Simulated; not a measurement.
Al: experiment and calculation

**What was measured.**

“The interpretation of polycrystalline coherent inelastic neutron scattering from aluminium”, 2013, pmc:3831299 quotes, for a bulk crystal of Al: lattice constant a 4.0495 Å; bulk modulus 76.9 GPa.

The runs below are set against these values where they give the same quantity.

Theory: DFT PBEsol, scalar-relativistic, plane waves, PAW.

Plane waves to 420 eV, a k mesh through Γ of 18×18×18 on the computed 1-atom cell and Gaussian smearing (0.10 eV); no spin polarisation.

Relaxed structure, symmetry kept:

```
Al
1.0
     0.00000    2.00779    2.00779
     2.00779    0.00000    2.00779
     2.00779    2.00779    0.00000
Al
1
Direct
  0.00000 0.00000 0.00000
```

| Quantity | Value |
| --- | --- |
| Space group | Fm-3m (No. 225) |
| Volume per atom | 16.19 Å³ |
| Formation energy from the elements' standard states (uncorrected) | +0.004 eV/atom |
| Kohn–Sham band gap | none (metal) |
| Density of states at the Fermi level | 0.38 states/eV per cell |
| Löwdin character within 0.5 eV of the Fermi level | Al 3p 64 %, Al 3s 30 %, unprojected 6 % |
| Bulk modulus | 81 GPa |
| Its pressure derivative | 4.5 |
| Bader charges (e) | Al (1 in the cell) 0.00 |

A measured lattice constant a of Al is 4.0495 Å (quoted in the paper above); the calculated 4.016 Å misses it by -0.8 %. The calculation is for 0 K without zero-point motion. A measured bulk modulus of Al is 76.9 GPa (quoted in the paper above); the calculated 81 GPa misses it by +5.0 %.

Cost: 7 of the runs behind this needed 0.42 to 7.3 s of wall time each (median 1.4 s), on 1 to 4 threads of Arm Neoverse V1 or Arm Neoverse V2 (where recorded). Among them: PBEsol single point (5 runs), 1.3 to 7.3 s each on one thread; PBEsol cell relaxation, 4.4 s on one thread. Each time covers all that its run computed. Some hosts were shared with other jobs. The program was a development build.
